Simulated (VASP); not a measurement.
Here is a VASP 6.6.1 calculation.

INCAR

```
SYSTEM = LiO
PREC = Accurate ; ENCUT = 450
EDIFF = 1E-7 ; ISMEAR = 0
SIGMA = 0.02 ; LREAL = .FALSE.
LASPH = .TRUE. ; NELM = 60
ALGO = Normal ; ISIF = 2
LWAVE = .FALSE. ; LCHARG = .TRUE.
GGA = PE ; LELF = .TRUE.
LVHAR = .TRUE.
```

KPOINTS

```
regular mesh
0
G
  5 5 5
  0 0 0
```

POSCAR

```
LiO
1.0
    2.5381210000      0.0000000000      0.0000000000
    0.0000000000      2.5381210000      0.0000000000
    0.0000000000      0.0000000000      2.5381210000
O Li
1 1
Direct
    0.0000000000      0.0000000000      0.0000000000
    0.5000000000      0.5000000000      0.5000000000
```

Potentials or basis: VASP PAW PBE potentials, release 64 (O_GW, Li_GW).

Launch:

```console
$ cat potpaw_PBE.64/O_GW/POTCAR potpaw_PBE.64/Li_GW/POTCAR > POTCAR
$ mpirun -np 1 vasp_std > vasp.out
```

(1) Predict the band gap on the k mesh.

Results:

(1) none (metal or under the smearing width).

Caveat: the k mesh is coarse (spacing up to 0.50 Å⁻¹), so the values aren't converged; an odd number of electrons without spin polarisation forces a metal; a magnetic or distorted state may lie lower.

Time and hardware: the PBE single point behind this (2 atoms in its input) needed 3.7 s on one MPI rank of AMD EPYC 7R43 (Zen 3). The host was shared with other jobs, which can slow a run.
